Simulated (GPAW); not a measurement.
Set up this calculation in GPAW 26.7.0, as an ASE script.

| Quantity | Value |
| --- | --- |
| Task | relaxation of cell and atoms |
| Functional | rSCAN |
| Potentials or basis | GPAW PAW data sets (gpaw-data 1.2.1) |
| Cutoff | 600 eV |
| Basis | pw |
| k mesh | 6 × 6 × 6 |
| Occupations | fermi-dirac, width 0.05 eV |
| Spin | no spin polarisation |
| Maxiter | 150 |
| Optimizer | BFGS |
| Fmax | 0.05 eV/Å |
| Max steps | 40 |

The structure of Si lies in Si.cif:

```cif
data_Si
_cell_length_a 4.38971543
_cell_length_b 4.31665842
_cell_length_c 3.98899802
_cell_angle_alpha 54.31535988
_cell_angle_beta 61.08265504
_cell_angle_gamma 48.94154384
_space_group_name_H-M_alt 'P1'
_space_group_name_Hall 'P 1'
_space_group_IT_number 1
loop_
_space_group_symop_operation_xyz
'x,y,z'
loop_
_atom_site_label
_atom_site_type_symbol
_atom_site_symmetry_multiplicity
_atom_site_Wyckoff_symbol
_atom_site_fract_x
_atom_site_fract_y
_atom_site_fract_z
_atom_site_occupancy
Si1 Si 1 a 0.4722123000 0.5743990500 0.4764958900 1
Si2 Si 1 a 0.7777877000 0.6756009500 0.7735041100 1
```

The cell isn't the ideal one: all atoms moved at random, sigma 0.15 Å a component, cell strained at random, sigma 0.1.

The input as run:

run.py

```python
from ase.filters import FrechetCellFilter
from ase.io import read, write
from ase.optimize import BFGS
from gpaw import GPAW, PW

atoms = read('Si.cif')

calc = GPAW(mode=PW(600),
            xc='MGGA_X_RSCAN+MGGA_C_RSCAN',
            kpts={'size': (6, 6, 6), 'gamma': True},
            occupations={'name': 'fermi-dirac', 'width': 0.05},
            nbands=11,
            convergence={'density': 1e-05, 'energy': 1e-05},
            maxiter=150,
            txt='gpaw.txt')
atoms.calc = calc
opt = BFGS(FrechetCellFilter(atoms), trajectory='relax.traj', logfile='-')
done = opt.run(fmax=0.05, steps=40)
calc.write('gs.gpw')
write('result.traj', atoms)
print('Converged:', done)
print('Cell:', atoms.cell.cellpar().round(4))
print('Volume:', round(atoms.get_volume(), 4))
print(atoms.get_scaled_positions().round(5))
```

Potentials or basis: GPAW PAW data sets (gpaw-data 1.2.1), pw.

Run with:

```bash
$ OMP_NUM_THREADS=1 python run.py
```

Results of the run:

* Relaxed volume: 20.14 Å³/atom
* Relaxed cell: a = 3.847 Å, b = 3.852 Å, c = 3.845 Å, α = 59.94°, β = 60.02°, γ = 60.01°
* Space group after relaxing (to 0.05 Å): Fd-3m (No. 227)
* Energy gained by relaxing: 595.6 meV/atom
* Ionic steps: 13
* Pressure after relaxing: 0.0 GPa
* Largest force after relaxing: 0.019 eV/Å
* Band gap on the k mesh: 0.88 eV, indirect (least direct gap 2.70 eV)

Caveat: the real-space grid changes only in steps as the cell moves; the PAW data sets were made with another functional, which shifts forces and pressure a little.

Wall time 31 min on 1 thread of Intel(R) Xeon(R) Platinum 8259CL CPU @ 2.50GHz (Skylake/Cascade Lake), on a shared host, peak memory 0.62 GiB.
